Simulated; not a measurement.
**SrCu4As2: all-electron results**

```
Sr Cu As
1.0
     2.10150    1.21330    7.81733
    -2.10150    1.21330    7.81733
     0.00000   -2.42660    7.81733
Sr Cu As
1 4 2
Direct
  0.00000 0.00000 0.00000
  0.14340 0.14340 0.14340
  0.85660 0.85660 0.85660
  0.43850 0.43850 0.43850
  0.56150 0.56150 0.56150
  0.24740 0.24740 0.24740
  0.75260 0.75260 0.75260
```

Atom numbers follow the list: Sr1, Cu2, Cu3, Cu4, Cu5, As6, As7.

Conventional cell: a = 4.203 Å, b = 4.203 Å, c = 23.452 Å, α = 90.00°, β = 90.00°, γ = 120.00°. Sr (atom 1) has 6 As at 3.15 Å and 8 Cu at 3.36 to 3.46 Å as nearest neighbours. Around Cu (atom 2) lie 4 As at 2.44 to 2.78 Å and 6 Cu at 2.59 to 2.66 Å. Cu (atom 4) has 3 As at 2.47 Å and 3 Cu at 2.59 Å as nearest neighbours. As (atom 6) is surrounded by 7 Cu at 2.44 to 2.78 Å.

The cell is COD entry 1521016, as deposited and not checked against the literature; nothing was relaxed.

Methods: DFT, PBE, all-electron LAPW, scalar-relativistic; DFT, PBE, PAW with the program's default frozen-core files, scalar-relativistic.

For LAPW: a Γ-centred 9×9×9 k mesh, Fermi–Dirac smearing of 0.05 eV, basis error target 1 meV/atom, no spin polarisation. PAW takes a cutoff of 420 eV at this cell. The runs share mesh, smearing and spin set-up. Values come from LAPW unless marked.

* Bader charges (from the PAW run): Sr1 +1.33, Cu2 +0.14, Cu4 +0.01, As6 -0.81 e
* Density of states at the Fermi level (0.2 eV bin): 1.32 states/eV per cell
* Band gap: none: bands cross the Fermi level, a metal
* Stress xx, yy, zz (compression positive): 0.45, 0.45, 1.79 GPa
* Löwdin charges (with 1.00 e of the cell spilling out of the atomic basis, so their sizes and signs hang on that basis): Sr1 1.56, Cu2 0.45, Cu4 0.43, As6 -1.16 e
* Volume per atom: 17.08 Å³

(1) Give the computed value. Largest force.

(2) Pressure at this cell: what does the calculation give?

Results:

(1) 0.168 eV/Å on As6.

(2) 0.89 GPa.

Cost: of two timed runs behind this (inputs of 7 atoms), the shorter took 64 s of wall time and the longer 4.4 min, on 4 threads (processor not recorded). The program was a development build.
